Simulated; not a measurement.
The following input was run with an electronic-structure code.

```yaml
crystal:
  lattice:
    - [9.2158675514, 0.0, 0.0]
    - [-4.6079337757, 7.9811754174, 0.0]
    - [0.0, 0.0, 25.5466527162]
  atoms:
    - { symbol: Te, position: [0.5, 0.0, 0.3131525719] }
    - { symbol: Te, position: [0.5, 0.5, 0.3131525719] }
    - { symbol: Te, position: [0.0, 0.0, 0.3131525719] }
    - { symbol: Te, position: [0.0, 0.5, 0.3131525719] }
    - { symbol: Cd, position: [0.1666666667, 0.8333333333, 0.3499711153] }
    - { symbol: Cd, position: [0.1666666667, 0.3333333333, 0.3499711153] }
    - { symbol: Cd, position: [0.6666666667, 0.8333333333, 0.3499711153] }
    - { symbol: Cd, position: [0.6666666667, 0.3333333333, 0.3499711153] }
    - { symbol: Te, position: [0.6666666667, 0.8333333333, 0.4687757684] }
    - { symbol: Te, position: [0.6666666667, 0.3333333333, 0.4687757684] }
    - { symbol: Te, position: [0.1666666667, 0.8333333333, 0.4687757684] }
    - { symbol: Te, position: [0.1666666667, 0.3333333333, 0.4687757684] }
    - { symbol: Cd, position: [0.3333333333, 0.6666666667, 0.4884929291] }
    - { symbol: Cd, position: [0.3333333333, 0.1666666667, 0.4884929291] }
    - { symbol: Cd, position: [0.8333333333, 0.6666666667, 0.4884929291] }
    - { symbol: Cd, position: [0.8333333333, 0.1666666667, 0.4884929291] }
    - { symbol: Cl, position: [0.1739068293, 0.7398562136, 0.7156733768] }
    - { symbol: Si, position: [0.3276834948, 0.6518019088, 0.6861861477] }
    - { symbol: Cl, position: [0.3333333333, 0.6666666667, 0.6043593807] }
    - { symbol: Cl, position: [0.5707346593, 0.79847371, 0.7156733768] }
    - { symbol: H, position: [0.2610083499, 0.4765348343, 0.7022391314] }
basis:
  ecutwfc: 420
kpoints:
  mp_grid: { grid: [2, 2, 1] }
hamiltonian:
  xc: pbe
  dispersion: d3bj
scf:
  occupations: { method: gaussian, width: 0.05 }
output:
  forces: true
  eigenvalues: true
  write_density: true
  write_potential: true
  elf: true
  volumetric_format: npy
relax:
  adjacent_minimum: "off"
  f_tol: 0.04
  max_steps: 100
  constraints: [{ sites: [0, 1, 2, 3, 4, 5, 6, 7] }]
efield:
  axis: 3
  dipole_correction: true
  ramp_width: 0.04
```

Command:
```bash
dft run input.yaml --threads 4 --pin off --max-ram 10240MiB --backend cpu --events-out ev --progress --plain --runs-dir out
```

Computed with DFT PBE+D3(BJ), scalar-relativistic, plane waves, PAW.

From the run's log, abridged:

```
Pseudopotentials: kind: paw
Pseudopotential: Te, paw, valence charge 16, recommended cutoff 420 eV (normal)
Pseudopotential: Cd, paw, valence charge 20, recommended cutoff 420 eV (normal)
Pseudopotential: Cl, paw, valence charge 7, recommended cutoff 420 eV (normal)
Pseudopotential: Si, paw, valence charge 4, recommended cutoff 420 eV (normal)
Pseudopotential: H, paw, valence charge 1, recommended cutoff 420 eV (normal)
Functional definition: PBE
Crystal: 21 atoms, lattice volume = 1879.045 Å³
Basis set: ecut = 420 eV, 36745 PW (Γ), exchange–correlation on 128×128×360 points (8 copies of the dense FFT grid, shifted against one another)
Bands: 189, of which v1, the nominal top of the filled ones, is band 157 counted from 1 (156 counted from 0)
Symmetry: 1 space group operations
Space group: P1 (ITA 1), of the structure as read, at distance tolerance 1.2e-4 Å
k-points: 4
Initial density: superposition of atomic densities (neutral atoms: chi_scale 0, normalization atom), corrected by the library's trained network
Initial wavefunctions: pseudopotential atomic-orbital guess
Functional: x = pbe(κ = 0.804, μ = 0.21951497), c = pbe(β = 0.06672455)
SCF iter   1: F=—  HF=-125777.686472 eV  |F-HF|=—  |Δ(HF+E_count)|=         —  Δρ=1.50e-3  dr2=7.44e-1  ethr=1.77e-3  p=0.587 e·Å  D=5.65e-2 V/Å  ΔV_dip=-1.44 eV  dr2_dipole=3.46e-1  V_vac-E_F(+/−)=4.05/5.50 eV  ⟨swp⟩=8.0  Hψ=3350  notcnv=0  defer=62
efield: sawtooth ramp at fractional position 0.9944 (placed from the atoms, in the widest stretch of the axis that holds none; the zero of the levels goes with the place), width 0.0400; the density the first Hamiltonian is built on has a dipole p = 0.587 e·Å; the dipole correction subtracts the counter field D = 5.65e-2 V/Å, which shifts the + side's vacuum level by -1.44 eV against the − side's; the planar-averaged density in the ramp window peaks in size at 2.7e-5 e/Å³
SCF iter   2: F=—  HF=-125778.050149 eV  |F-HF|=—  |Δ(HF+E_count)|=   3.64e-1  Δρ=4.62e-3  dr2=6.47e0  ethr=2.37e-4  p=1.524 e·Å  D=1.47e-1 V/Å  ΔV_dip=-3.75 eV  dr2_dipole=3.49e0  V_vac-E_F(+/−)=2.31/6.05 eV  ⟨swp⟩=3.5  Hψ=1238  notcnv=0  defer=102  recentre
SCF iter   3: F=—  HF=-125777.614552 eV  |F-HF|=—  |Δ(HF+E_count)|=   4.36e-1  Δρ=7.33e-4  dr2=7.94e-2  ethr=2.37e-4  p=0.750 e·Å  D=7.23e-2 V/Å  ΔV_dip=-1.85 eV  dr2_dipole=3.83e-2  V_vac-E_F(+/−)=3.75/5.60 eV  ⟨swp⟩=3.5  Hψ=1219  notcnv=0  defer=100
SCF iter   4: F=—  HF=-125777.593728 eV  |F-HF|=—  |Δ(HF+E_count)|=   2.08e-2  Δρ=5.77e-4  dr2=5.01e-2  ethr=2.53e-5  p=0.878 e·Å  D=8.45e-2 V/Å  ΔV_dip=-2.16 eV  dr2_dipole=1.24e-3  V_vac-E_F(+/−)=3.48/5.64 eV  ⟨swp⟩=2.2  Hψ=982  notcnv=0  defer=95
SCF iter   5: F=—  HF=-125777.582195 eV  |F-HF|=—  |Δ(HF+E_count)|=   1.15e-2  Δρ=4.05e-4  dr2=1.22e-2  ethr=1.60e-5  p=0.960 e·Å  D=9.24e-2 V/Å  ΔV_dip=-2.36 eV  dr2_dipole=2.29e-3  V_vac-E_F(+/−)=3.29/5.65 eV  ⟨swp⟩=2.0  Hψ=984  notcnv=0  defer=95
SCF iter   6: F=—  HF=-125777.577981 eV  |F-HF|=—  |Δ(HF+E_count)|=   4.21e-3  Δρ=2.10e-4  dr2=2.79e-3  ethr=3.88e-6  p=1.029 e·Å  D=9.91e-2 V/Å  ΔV_dip=-2.53 eV  dr2_dipole=4.92e-4  V_vac-E_F(+/−)=3.13/5.66 eV  ⟨swp⟩=2.2  Hψ=1218  notcnv=0  defer=95
SCF iter   7: F=—  HF=-125777.577051 eV  |F-HF|=—  |Δ(HF+E_count)|=   9.30e-4  Δρ=6.64e-5  dr2=2.73e-4  ethr=8.89e-7  p=1.055 e·Å  D=1.02e-1 V/Å  ΔV_dip=-2.60 eV  dr2_dipole=4.43e-6  V_vac-E_F(+/−)=3.07/5.67 eV  ⟨swp⟩=2.2  Hψ=981  notcnv=0  defer=95
SCF iter   8: F=—  HF=-125777.577035 eV  |F-HF|=—  |Δ(HF+E_count)|=   1.60e-5  Δρ=3.51e-5  dr2=9.91e-5  ethr=8.70e-8  p=1.058 e·Å  D=1.02e-1 V/Å  ΔV_dip=-2.60 eV  dr2_dipole=1.50e-7  V_vac-E_F(+/−)=3.06/5.66 eV  ⟨swp⟩=2.0  Hψ=1060  notcnv=0  defer=95
SCF iter   9: F=-125777.576991 eV  HF=-125777.577020 eV  |F-HF|=2.87e-5  |Δ(HF+E_count)|=   1.47e-5  Δρ=1.99e-5  dr2=3.35e-5  ethr=1.27e-8  p=1.062 e·Å  D=1.02e-1 V/Å  ΔV_dip=-2.61 eV  dr2_dipole=3.12e-7  V_vac-E_F(+/−)=3.05/5.66 eV  ⟨swp⟩=29.8  Hψ=8931  notcnv=0
SCF 1 converged in 9 iterations: F = -125777.576991 eV  dr2 = 3.35e-5
relax step   1: F+E_penalty+E_count = -125777.57699137 eV  Δ(F+E_penalty+E_count) = +0.000e0 eV  max|allowed force component| = 8.914e-1 eV/Å  Δτ_max = 0.0000 Å  (9 SCF iters, dr2 threshold 4.00e-5 eV, accepted)
Initial density: handed on by an earlier stage of this run
Initial wavefunctions: those handed on with the density
SCF iter   1: F=—  HF=-125777.697536 eV  |F-HF|=—  |Δ(HF+E_count)|=         —  Δρ=3.86e-3  dr2=1.83e-1  ethr=5.72e-5  p=1.062 e·Å  D=1.02e-1 V/Å  ΔV_dip=-2.61 eV  dr2_dipole=1.69e-5  V_vac-E_F(+/−)=3.05/5.66 eV  ⟨swp⟩=2.0  Hψ=2498  notcnv=0  defer=106
efield: sawtooth ramp at fractional position 0.9944 (handed on by an earlier solve), width 0.0400; the density the first Hamiltonian is built on has a dipole p = 1.062 e·Å; the dipole correction subtracts the counter field D = 1.02e-1 V/Å, which shifts the + side's vacuum level by -2.61 eV against the − side's; the planar-averaged density in the ramp window peaks in size at 2.4e-6 e/Å³
SCF iter   2: F=—  HF=-125777.709192 eV  |F-HF|=—  |Δ(HF+E_count)|=   1.17e-2  Δρ=1.72e-3  dr2=1.20e-1  ethr=5.72e-5  p=1.026 e·Å  D=9.88e-2 V/Å  ΔV_dip=-2.52 eV  dr2_dipole=8.30e-4  V_vac-E_F(+/−)=3.14/5.67 eV  ⟨swp⟩=4.0  Hψ=1346  notcnv=0  defer=106
SCF iter   3: F=—  HF=-125777.680424 eV  |F-HF|=—  |Δ(HF+E_count)|=   2.88e-2  Δρ=8.16e-4  dr2=3.05e-2  ethr=3.81e-5  p=1.075 e·Å  D=1.04e-1 V/Å  ΔV_dip=-2.65 eV  dr2_dipole=2.92e-5  V_vac-E_F(+/−)=3.02/5.67 eV  ⟨swp⟩=3.0  Hψ=1387  notcnv=0  defer=106
SCF iter   4: F=—  HF=-125777.672992 eV  |F-HF|=—  |Δ(HF+E_count)|=   7.43e-3  Δρ=2.05e-4  dr2=1.43e-3  ethr=9.70e-6  p=1.072 e·Å  D=1.03e-1 V/Å  ΔV_dip=-2.64 eV  dr2_dipole=1.09e-5  V_vac-E_F(+/−)=3.03/5.67 eV  ⟨swp⟩=3.0  Hψ=961  notcnv=0  defer=106
SCF iter   5: F=—  HF=-125777.672620 eV  |F-HF|=—  |Δ(HF+E_count)|=   3.72e-4  Δρ=4.38e-5  dr2=7.38e-5  ethr=4.55e-7  p=1.065 e·Å  D=1.03e-1 V/Å  ΔV_dip=-2.62 eV  dr2_dipole=9.75e-7  V_vac-E_F(+/−)=3.05/5.67 eV  ⟨swp⟩=2.2  Hψ=1010  notcnv=0  defer=106
SCF iter   6: F=-125777.672606 eV  HF=-125777.672614 eV  |F-HF|=8.75e-6  |Δ(HF+E_count)|=   6.04e-6  Δρ=1.64e-5  dr2=1.50e-5  ethr=1.58e-8  p=1.065 e·Å  D=1.03e-1 V/Å  ΔV_dip=-2.62 eV  dr2_dipole=4.01e-9  V_vac-E_F(+/−)=3.05/5.67 eV  ⟨swp⟩=23.5  Hψ=8028  notcnv=0
SCF 2 converged in 6 iterations: F = -125777.672606 eV  dr2 = 1.50e-5
relax step   2: F+E_penalty+E_count = -125777.67260557 eV  Δ(F+E_penalty+E_count) = -9.561e-2 eV  max|allowed force component| = 2.219e-1 eV/Å  Δτ_max = 0.1948 Å  (6 SCF iters, dr2 threshold 4.97e-5 eV, accepted)
SCF iter   1: F=—  HF=-125777.686825 eV  |F-HF|=—  |Δ(HF+E_count)|=         —  Δρ=1.78e-3  dr2=4.42e-2  ethr=1.36e-4  p=1.065 e·Å  D=1.03e-1 V/Å  ΔV_dip=-2.62 eV  dr2_dipole=4.44e-3  V_vac-E_F(+/−)=3.05/5.67 eV  ⟨swp⟩=5.0  Hψ=1835  notcnv=0  defer=107
   ...
SCF iter  10: F=—  HF=-125777.685939 eV  |F-HF|=—  |Δ(HF+E_count)|=   1.25e-7  Δρ=1.59e-6  dr2=1.17e-7  ethr=1.81e-10  p=0.996 e·Å  D=9.60e-2 V/Å  ΔV_dip=-2.45 eV  dr2_dipole=4.77e-10  V_vac-E_F(+/−)=3.22/5.67 eV  ⟨swp⟩=2.0  Hψ=1122  notcnv=0  defer=107
SCF iter  11: F=-125777.685939 eV  HF=-125777.685939 eV  |F-HF|=4.00e-9  |Δ(HF+E_count)|=   1.79e-8  Δρ=6.55e-7  dr2=1.69e-8  ethr=3.18e-11  p=0.996 e·Å  D=9.60e-2 V/Å  ΔV_dip=-2.45 eV  dr2_dipole=6.46e-11  V_vac-E_F(+/−)=3.22/5.67 eV  ⟨swp⟩=20.0  Hψ=5616  notcnv=0
SCF 6 converged in 11 iterations: F = -125777.685939 eV  dr2 = 1.69e-8
relax step   6: F+E_penalty+E_count = -125777.68593921 eV  Δ(F+E_penalty+E_count) = -1.062e-3 eV  max|allowed force component| = 3.533e-2 eV/Å  Δτ_max = 0.0711 Å  (11 SCF iters, accepted)
SCF iter   1: F=—  HF=-125777.696923 eV  |F-HF|=—  |Δ(HF+E_count)|=         —  Δρ=2.76e-3  dr2=9.42e-2  ethr=2.91e-4  p=0.996 e·Å  D=9.60e-2 V/Å  ΔV_dip=-2.45 eV  dr2_dipole=1.52e-3  V_vac-E_F(+/−)=3.23/5.68 eV  ⟨swp⟩=5.2  Hψ=1972  notcnv=0  defer=98
efield: sawtooth ramp at fractional position 0.9944 (handed on by an earlier solve), width 0.0400; the density the first Hamiltonian is built on has a dipole p = 0.996 e·Å; the dipole correction subtracts the counter field D = 9.60e-2 V/Å, which shifts the + side's vacuum level by -2.45 eV against the − side's; the planar-averaged density in the ramp window peaks in size at 1.9e-6 e/Å³
SCF iter   2: F=—  HF=-125777.697246 eV  |F-HF|=—  |Δ(HF+E_count)|=   3.24e-4  Δρ=9.51e-4  dr2=3.65e-2  ethr=3.00e-5  p=1.021 e·Å  D=9.83e-2 V/Å  ΔV_dip=-2.51 eV  dr2_dipole=5.88e-6  V_vac-E_F(+/−)=3.16/5.67 eV  ⟨swp⟩=3.0  Hψ=1360  notcnv=0  defer=99
SCF iter   3: F=—  HF=-125777.690390 eV  |F-HF|=—  |Δ(HF+E_count)|=   6.86e-3  Δρ=5.37e-4  dr2=1.18e-2  ethr=1.16e-5  p=0.946 e·Å  D=9.11e-2 V/Å  ΔV_dip=-2.33 eV  dr2_dipole=1.78e-4  V_vac-E_F(+/−)=3.35/5.68 eV  ⟨swp⟩=3.0  Hψ=1187  notcnv=0  defer=99
SCF iter   4: F=—  HF=-125777.686989 eV  |F-HF|=—  |Δ(HF+E_count)|=   3.40e-3  Δρ=1.23e-4  dr2=5.78e-4  ethr=3.77e-6  p=0.969 e·Å  D=9.33e-2 V/Å  ΔV_dip=-2.38 eV  dr2_dipole=1.97e-6  V_vac-E_F(+/−)=3.29/5.68 eV  ⟨swp⟩=3.0  Hψ=954  notcnv=0  defer=99
SCF iter   5: F=—  HF=-125777.686819 eV  |F-HF|=—  |Δ(HF+E_count)|=   1.70e-4  Δρ=3.64e-5  dr2=7.66e-5  ethr=1.84e-7  p=0.974 e·Å  D=9.38e-2 V/Å  ΔV_dip=-2.40 eV  dr2_dipole=1.37e-7  V_vac-E_F(+/−)=3.28/5.68 eV  ⟨swp⟩=2.5  Hψ=968  notcnv=0  defer=99
SCF iter   6: F=—  HF=-125777.687307 eV  |F-HF|=—  |Δ(HF+E_count)|=   4.88e-4  Δρ=2.05e-5  dr2=3.60e-5  ethr=2.44e-8  p=0.975 e·Å  D=9.39e-2 V/Å  ΔV_dip=-2.40 eV  dr2_dipole=3.78e-9  V_vac-E_F(+/−)=3.28/5.68 eV  ⟨swp⟩=2.0  Hψ=1051  notcnv=0  defer=99
SCF iter   7: F=—  HF=-125777.687304 eV  |F-HF|=—  |Δ(HF+E_count)|=   2.56e-6  Δρ=1.57e-5  dr2=1.96e-5  ethr=1.15e-8  p=0.975 e·Å  D=9.39e-2 V/Å  ΔV_dip=-2.40 eV  dr2_dipole=3.17e-8  V_vac-E_F(+/−)=3.28/5.68 eV  ⟨swp⟩=2.5  Hψ=972  notcnv=0  defer=99
SCF iter   8: F=—  HF=-125777.687300 eV  |F-HF|=—  |Δ(HF+E_count)|=   3.65e-6  Δρ=9.37e-6  dr2=5.87e-6  ethr=6.26e-9  p=0.975 e·Å  D=9.39e-2 V/Å  ΔV_dip=-2.40 eV  dr2_dipole=1.48e-9  V_vac-E_F(+/−)=3.28/5.68 eV  ⟨swp⟩=2.5  Hψ=995  notcnv=0  defer=99
SCF iter   9: F=—  HF=-125777.687300 eV  |F-HF|=—  |Δ(HF+E_count)|=   7.22e-7  Δρ=4.77e-6  dr2=1.43e-6  ethr=1.87e-9  p=0.975 e·Å  D=9.39e-2 V/Å  ΔV_dip=-2.40 eV  dr2_dipole=1.64e-10  V_vac-E_F(+/−)=3.28/5.68 eV  ⟨swp⟩=2.0  Hψ=980  notcnv=0  defer=99
SCF iter  10: F=—  HF=-125777.687300 eV  |F-HF|=—  |Δ(HF+E_count)|=   7.00e-8  Δρ=2.57e-6  dr2=3.31e-7  ethr=4.55e-10  p=0.975 e·Å  D=9.39e-2 V/Å  ΔV_dip=-2.40 eV  dr2_dipole=2.95e-9  V_vac-E_F(+/−)=3.28/5.68 eV  ⟨swp⟩=2.0  Hψ=1038  notcnv=0  defer=99
SCF iter  11: F=-125777.687300 eV  HF=-125777.687300 eV  |F-HF|=5.53e-10  |Δ(HF+E_count)|=   1.19e-8  Δρ=1.11e-6  dr2=4.73e-8  ethr=3.18e-11  p=0.975 e·Å  D=9.39e-2 V/Å  ΔV_dip=-2.40 eV  dr2_dipole=4.23e-10  V_vac-E_F(+/−)=3.28/5.68 eV  ⟨swp⟩=22.0  Hψ=5862  notcnv=0
SCF 7 converged in 11 iterations: F = -125777.687300 eV  dr2 = 4.73e-8
relax step   7: F+E_penalty+E_count = -125777.68729966 eV  Δ(F+E_penalty+E_count) = -1.360e-3 eV  max|allowed force component| = 3.959e-2 eV/Å  Δτ_max = 0.1149 Å  (11 SCF iters, accepted)
WARN: The output density's exchange-correlation potential varies sharply where the density is thin. Do not read a vacuum level from v_tot or v_xc, or from such a field of the output density. On a cell that repeats whose density bears no net charge and no dipole along the vacuum's axis use v_es (v_loc + v_h of the components); under efield.dipole_correction with no amplitude use v_es + v_field, which holds any external_charges[].barrier, or the levels of the report's work_function block, which leave it out; under a non-zero efield.amplitude the vacuum is tilted and has no level; on a cell that repeats and bears such a dipole with no correction it is tilted too, and efield.dipole_correction wi ...
SCF converged after 11 iterations
Free energy (F): -125777.687300 eV
Harris-Foulkes:  -125777.687300 eV  (|F-HF|=5.53e-10)
Internal energy: -125777.668853 eV  (E = F + TS)
E sigma→0 (E₀):  -125777.678076 eV
Entropy (-TS):   -0.018447 eV (-0.878 meV/atom)
Fermi energy:    -0.141207 eV
Dipole field:    D = 0.093891 V/Å  (p = 0.974988 e·Å, saw-weighted, corrected)
Work function:   Φ+ = 3.2790 eV   Φ− = 5.6776 eV
Levels:          The Fermi level and band energies are counted from a zero that moves with the ramp; work functions are not
--- Per-component energies (eV) ---
  E_band       = -8887.828995
  E_kinetic    = 6019.837468
  E_local      = -271831.775804  (includes V_loc(G=0)·N_el)
  E_nonlocal   = -2105.075625
  E_hartree    = 134672.108640
  E_xc         = -2789.757241
  E_vxc        = -3024.507547  (∫ρ·V_xc dr)
  E_paw        = -72455.702071  (= ΣΔE_a)
  E_vpaw       = -7354.980632  (= ΣTr[D̂ρ^β])
  E_aug_tail   = -0.002396  (compensation charges beyond the density's cutoff)
  E_efield     = 0.045771  (sawtooth field / dipole correction)
  E_vefield    = 64.485333  (∫n·V_field dr)
  E_ewald      = 82716.832317
  E_disp       = -4.179911  (pairwise vdW)
  E_smearing   = -0.018447  (= −TS)
--- Forces (eV/Å), atoms counted from 1 ---
  atom   1  Te     0.00088635    -0.00648021     0.26829557
  atom   2  Te    -0.01684197     0.00327810     0.26880778
  atom   3  Te     0.00159687    -0.00927741     0.17215804
  atom   4  Te     0.01585885     0.00243494     0.26636801
  atom   5  Cd    -0.06828973     0.03786523    -0.22678593
  atom   6  Cd    -0.00171188    -0.07429675    -0.22786833
  atom   7  Cd     0.06774582     0.03963719    -0.22796298
  atom   8  Cd     0.00179258    -0.00033118    -0.27882407
  atom   9  Te     0.00084490    -0.00291179    -0.00231266
  atom  10  Te     0.00118314    -0.00758408     0.02666839
  atom  11  Te    -0.00340953    -0.00222448    -0.00311650
  atom  12  Te     0.00015458     0.01063441    -0.00022131
  atom  13  Cd     0.00246449    -0.01532602    -0.00459961
  atom  14  Cd     0.00415001     0.00156497    -0.00828698
  atom  15  Cd     0.00096640     0.01085708    -0.00988536
  atom  16  Cd    -0.00616808     0.00275324    -0.00884760
  atom  17  Cl     0.01845574    -0.01174414    -0.00646245
  atom  18  Si    -0.00543774     0.03959324     0.00070910
  atom  19  Cl     0.00003517     0.00071097     0.01411485
  atom  20  Cl    -0.01442027    -0.01645718    -0.00624250
  atom  21  H      0.00015072    -0.00273820    -0.00564619
--- Band table (eV) ---
  k-point 0: bands = ["-103.6134", "-103.6132", "-103.6123", "-103.5346", "-102.2048", "-102.1734", "-102.1715", "-102.1702", "-64.7140", "-64.7140", "-64.7129", "-64.6575", "-64.6574", "-64.6565", "-64.6552", "-64.6546", "-64.6540", "-64.6287", "-64.5813", "-64.5811", "-63.3030", "-63.2684", "-63.2663", "-63.2649", "-63.2457", "-63.2457", "-63.2170", "-63.2152", "-63.2149", "-63.2140", "-63.2133", "-63.2121", "-37.4474", "-37.4461", "-37.3848", "-37.3837", "-37.3747", "-37.3650", "-37.3638", "-37.3635", "-37.3621", "-37.3591", "-37.3588", "-37.2864", "-37.2850", "-37.2808", "-37.2802", "-37.2793", "-37.2757", "-37.2667", "-37.2653", "-37.2609", "-35.8479", "-35.8477", "-35.8467", "-35.8465" ...
  k-point 1: bands = ["-103.6134", "-103.6132", "-103.6123", "-103.5346", "-102.2048", "-102.1734", "-102.1715", "-102.1702", "-64.7140", "-64.7140", "-64.7129", "-64.6575", "-64.6574", "-64.6565", "-64.6551", "-64.6546", "-64.6540", "-64.6287", "-64.5813", "-64.5811", "-63.3030", "-63.2684", "-63.2663", "-63.2649", "-63.2457", "-63.2457", "-63.2170", "-63.2152", "-63.2149", "-63.2140", "-63.2133", "-63.2121", "-37.4474", "-37.4461", "-37.3848", "-37.3837", "-37.3747", "-37.3650", "-37.3638", "-37.3635", "-37.3621", "-37.3591", "-37.3588", "-37.2864", "-37.2850", "-37.2808", "-37.2802", "-37.2793", "-37.2757", "-37.2667", "-37.2653", "-37.2609", "-35.8479", "-35.8476", "-35.8467", "-35.8465" ...
  k-point 2: bands = ["-103.6134", "-103.6132", "-103.6123", "-103.5346", "-102.2048", "-102.1734", "-102.1715", "-102.1702", "-64.7140", "-64.7140", "-64.7129", "-64.6575", "-64.6574", "-64.6565", "-64.6551", "-64.6546", "-64.6540", "-64.6287", "-64.5813", "-64.5811", "-63.3030", "-63.2684", "-63.2663", "-63.2649", "-63.2457", "-63.2457", "-63.2170", "-63.2152", "-63.2149", "-63.2140", "-63.2133", "-63.2121", "-37.4474", "-37.4461", "-37.3848", "-37.3837", "-37.3747", "-37.3649", "-37.3638", "-37.3635", "-37.3621", "-37.3591", "-37.3588", "-37.2864", "-37.2850", "-37.2808", "-37.2802", "-37.2793", "-37.2757", "-37.2667", "-37.2653", "-37.2609", "-35.8479", "-35.8476", "-35.8467", "-35.8465" ...
  k-point 3: bands = ["-103.6134", "-103.6132", "-103.6123", "-103.5346", "-102.2048", "-102.1734", "-102.1715", "-102.1702", "-64.7140", "-64.7140", "-64.7129", "-64.6575", "-64.6575", "-64.6565", "-64.6551", "-64.6546", "-64.6540", "-64.6287", "-64.5813", "-64.5811", "-63.3030", "-63.2684", "-63.2663", "-63.2649", "-63.2457", "-63.2457", "-63.2170", "-63.2152", "-63.2149", "-63.2140", "-63.2133", "-63.2121", "-37.4474", "-37.4461", "-37.3848", "-37.3837", "-37.3747", "-37.3649", "-37.3638", "-37.3635", "-37.3621", "-37.3591", "-37.3588", "-37.2864", "-37.2850", "-37.2808", "-37.2802", "-37.2793", "-37.2757", "-37.2667", "-37.2653", "-37.2609", "-35.8479", "-35.8476", "-35.8468", "-35.8465" ...
--- Relaxed structure (7 steps of the walk, 7 accepted, 0 SCFs on fresh bases) ---
  F+E_penalty+E_count = -125777.68729966 eV   max|allowed force component| = 3.959e-2 eV/Å
  atoms:
    - { symbol: Te, position: [0.5, 0.0, 0.3131525719] }
    - { symbol: Te, position: [0.5, 0.49999999, 0.3131525719] }
    - { symbol: Te, position: [0.0, 0.0, 0.3131525719] }
    - { symbol: Te, position: [0.0, 0.49999999, 0.3131525719] }
    - { symbol: Cd, position: [0.1666666667, 0.8333333333, 0.3499711153] }
    - { symbol: Cd, position: [0.16666666, 0.33333333, 0.3499711153] }
    - { symbol: Cd, position: [0.6666666667, 0.8333333333, 0.3499711153] }
    - { symbol: Cd, position: [0.6666666667, 0.33333333, 0.3499711153] }
    - { symbol: Te, position: [0.66868093, 0.83387645, 0.46889842] }
    - { symbol: Te, position: [0.66834204, 0.33729629, 0.46798766] }
    - { symbol: Te, position: [0.16640333, 0.83312665, 0.46888103] }
    - { symbol: Te, position: [0.16011398, 0.32071093, 0.46908622] }
    - { symbol: Cd, position: [0.33026714, 0.65839376, 0.47227533] }
    - { symbol: Cd, position: [0.33723270, 0.16528318, 0.48996522] }
    - { symbol: Cd, position: [0.83494513, 0.66860615, 0.49110062] }
    - { symbol: Cd, position: [0.82768563, 0.16583825, 0.49033220] }
    - { symbol: Cl, position: [0.18385627, 0.75475741, 0.71768889] }
    - { symbol: Si, position: [0.33434697, 0.66930359, 0.68861206] }
    - { symbol: Cl, position: [0.34130512, 0.68720636, 0.60881164] }
    - { symbol: Cl, position: [0.57160220, 0.81169638, 0.71775972] }
    - { symbol: H, position: [0.26711140, 0.49291647, 0.70441881] }
```

The relaxation met its thresholds.

The run took 3.5 min on 4 threads of Intel(R) Xeon(R) Platinum 8375C CPU @ 2.90GHz (Ice Lake) (shared host), peak memory 5.8 GiB.